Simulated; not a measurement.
# MoS2 (P6_3/mmc): equation of state

How stiff is MoS2 in PBE, and what volume does it want? The cell is scaled to several volumes.

Program: an electronic-structure code. These are calculated values, not measurements. Logs are shortened: lines on timing, memory, paths and dates and some standing lists are left out, and cuts for length are marked.

**1. The structure**

The structure is hexagonal, space group P6_3/mmc (No. 194). The conventional cell has a = 3.161 Å, b = 3.161 Å, c = 12.295 Å, α = 90.00°, β = 90.00°, γ = 120.00°. Mo (site symmetry -6m2) has 6 S at 2.37 Å as nearest neighbours. S (site symmetry 3m) has 3 Mo at 2.37 Å as nearest neighbours.

**2. Equation of state, PBE**

Potentials or basis: all-electron LAPW, scalar-relativistic.

No new run: the results of the series are fitted here.

What came out:

| Item | Value |
| --- | --- |
| Equilibrium volume | 18.77 Å³/atom (rough: see the caveat) |
| Bulk modulus at fixed shape and positions | 138 GPa (rough) |

Energy against volume, from the lowest point:
```
volume (Å³/atom)  energy (meV/atom)
          16.668             125.44
          17.023              83.58
          17.377              51.25
          17.732              27.53
          18.087              11.57
          18.441               2.62
          18.796               0.00
```

Caveat: the minimum lies near or beyond the end of the volumes run; the cell was scaled at fixed shape and fractional positions, which overstates the stiffness of a crystal with free parameters, most of all of layers and chains; this functional lacks dispersion, which binds the layers, so the pressure and a relaxed spacing across them are unreliable.

Run time: the PBE equation of state behind this (6 atoms in its input) took 4.8 min of wall time on 4 threads of Intel Xeon at 2.5 GHz (Skylake/Cascade Lake). The host was shared, so the time is rough. The program was a development build.
